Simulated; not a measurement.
# Ir2Pb2O7: Field gradients at the nuclei

The cell is a Materials Project structure (computed, not necessarily an observed phase), its atoms then relaxed with PBE in this cell.

```cif
data_Ir2Pb2O7
_symmetry_space_group_name_H-M 'Fd-3m:1'
_symmetry_Int_Tables_number 227
_cell_length_a 10.2971
_cell_length_b 10.2971
_cell_length_c 10.2971
_cell_angle_alpha 90.000
_cell_angle_beta 90.000
_cell_angle_gamma 90.000
loop_
_atom_site_label
_atom_site_type_symbol
_atom_site_symmetry_multiplicity
_atom_site_Wyckoff_symbol
_atom_site_fract_x
_atom_site_fract_y
_atom_site_fract_z
Ir Ir 16 c 0.6250 0.3750 0.8750
Pb Pb 16 d 0.1250 0.3750 0.8750
O9 O 48 f 0.5000 0.5000 0.2037
O21 O 8 b 0.2500 0.2500 0.7500
```

One atom of each set is listed; the run and its k-mesh use a cell of 22 atoms with edges of 7.28, 7.28, 7.28 Å.

The numbers come from a DFT calculation (PBE, plane waves and PAW, scalar-relativistic, 420 eV cutoff, Γ-centred 4×4×4 k-points, Fermi–Dirac smearing 0.01 eV).

Conventions: |V_zz| ≥ |V_yy| ≥ |V_xx|, η = (V_xx − V_yy)/V_zz, C_Q = eQV_zz/h.

193Ir: I = 3/2, Q = 751.0 mb; 17O: I = 5/2, Q = -25.58 mb. Nuclear quadrupole moments: year-2017 set (Pyykkö).

| site | atoms | first shell | V_zz (10²¹ V/m²) | η | C_Q (MHz) |
| --- | --- | --- | --- | --- | --- |
| Ir | 4 | 6 O at 1.99 Å | -3.91 | 0.00 | -71.0 |
| Pb | 4 | 8 O at 2.23–2.53 Å | -26.8 | 0.00 | – |
| O9 | 12 | 2 Ir at 1.99 Å, angle 132°; also 2 Pb at 2.53 Å | 6.30 | 0.72 | -3.90 |
| O21 | 2 | 4 Pb at 2.23 Å | 0.00 | – | 0 |

An axis of threefold or higher order runs through Ir and Pb, so V_zz lies along it and η is zero. O21 sits on a cubic site, where every gradient vanishes. At O9 V_zz runs parallel to the line that joins its two neighbours (within 1°).

Pb has no stable isotope with a ground-state quadrupole moment in the table, so no C_Q is given.

At this cell the principal stresses reach 5 GPa in size with PBE, which can matter for small gradients. Spin–orbit coupling is left out, which by the program's warning shifts gradients at and beside heavy atoms such as Ir and Pb by some per cent, and by up to a factor of two. With a gap of 0.2 eV on this mesh, the gradients can still move by some per cent as the k-mesh gets denser.

The run behind this (22 atoms in its input) needed 33 s of wall time on 4 threads of Arm Neoverse N1, with a peak memory of 1.2 GiB. Command: `dft run input.yaml --threads 4 --pin off --max-ram 8192MiB --backend cpu --events-out ev --progress --plain --runs-dir out`. The host was shared, so the time is rough. The program was a development build.
